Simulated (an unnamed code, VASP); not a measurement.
## TiH: VASP beside the unnamed code

```
CELL_PARAMETERS angstrom
2.93402 0.00000 0.00000
-1.46701 2.54094 0.00000
0.00000 0.00000 5.36652
ATOMIC_POSITIONS crystal
Ti 0.00000 0.00000 0.50000
Ti 0.00000 0.00000 0.00000
H 0.33333 0.66667 0.25000
H 0.66667 0.33333 0.75000
```

Change from the starting cell: volume scaled by 1.06.

Alike in both runs: task single point; functional PBE; k mesh 11 × 11 × 5; occupations fermi-dirac, width 0.05 eV; no spin polarisation.

```csv
,VASP,unnamed code
version,VASP 6.6.1,unnamed code
potentials or method,"VASP PAW PBE potentials, release 64 (Ti_sv, H)",unnamed-code PAW
plane-wave cutoff (eV),520,420
valence electrons in the cell,26,26
```

The unnamed code gave:

| Quantity | Value |
| --- | --- |
| gap on the k mesh at the Fermi level (eV) | none |
| pressure (GPa) | -6.5 |
| largest component of the traceless stress (GPa) | 1.35 |

Q: What did VASP give for the same quantities?

A: gap on the k mesh at the Fermi level (eV): none; pressure (GPa): -6.7; largest component of the traceless stress (GPa): 1.40.

A gap of «none» marks a metal or a gap that the smearing closes.

How long it took:

|  | VASP | unnamed code |
| --- | --- | --- |
| wall time | not given | 2.1 s |
| run on | 1 core | 2 threads |
| processor | Intel Xeon Platinum 8259CL (Skylake/Cascade Lake) | Intel Xeon at 2.5 GHz (Skylake/Cascade Lake) |
| launch command | `mpirun -np 1 vasp_std > vasp.out` | `dft run input.yaml --threads 2 --pin off --max-ram 5120MiB --backend cpu --events-out ev --progress --plain --runs-dir out` |

Each time is that of a single run on a host shared with other jobs, which can slow it. A run may also have computed things that aren't shown. The unnamed code was a development build. These times show the scale of the cost.
